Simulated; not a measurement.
LiH: the effect of functional

The system is LiH.

```
Li H
1.0
     0.00000    2.06355    2.06355
     2.06355    0.00000    2.06355
     2.06355    2.06355    0.00000
Li H
1 1
Direct
  0.00000 0.00000 0.00000
  0.50000 0.50000 0.50000
```

The cell isn't the ideal one: volume scaled by 1.04.

Alike in all runs:

```yaml
Program: an electronic-structure code
Task: single point
Potentials_or_basis: all-electron LAPW, scalar-relativistic
Basis_error_allowed: 0.001 eV/atom
k_mesh: 11 × 11 × 11
Occupations: fermi-dirac, width 0.05 eV
Spin: no spin polarisation
```

```tsv
functional	cutoff	gap on the mesh (eV)	pressure (GPa)
LDA	170 eV (chosen from the basis error)	?	?
PBEsol	170 eV (chosen from the basis error)	3.00	-3.4
r2SCAN	171 eV (chosen from the basis error)	3.86	-2.8
```

Problem. What does the run with functional LDA give?

Solution. gap on the mesh 2.87 eV; pressure -5.0 GPa.

Caveats: an odd mesh through Γ misses points on the zone boundary, where band edges often lie.

Wall-clock times with 2 atoms in the input: LDA single point, 1.6 s; PBEsol single point, 1.6 s; r2SCAN single point, 2.3 s. They ran on one thread of Arm Neoverse V1. The times give a sense of scale, and aren't a controlled comparison. The hosts were shared, and the program was a development build.
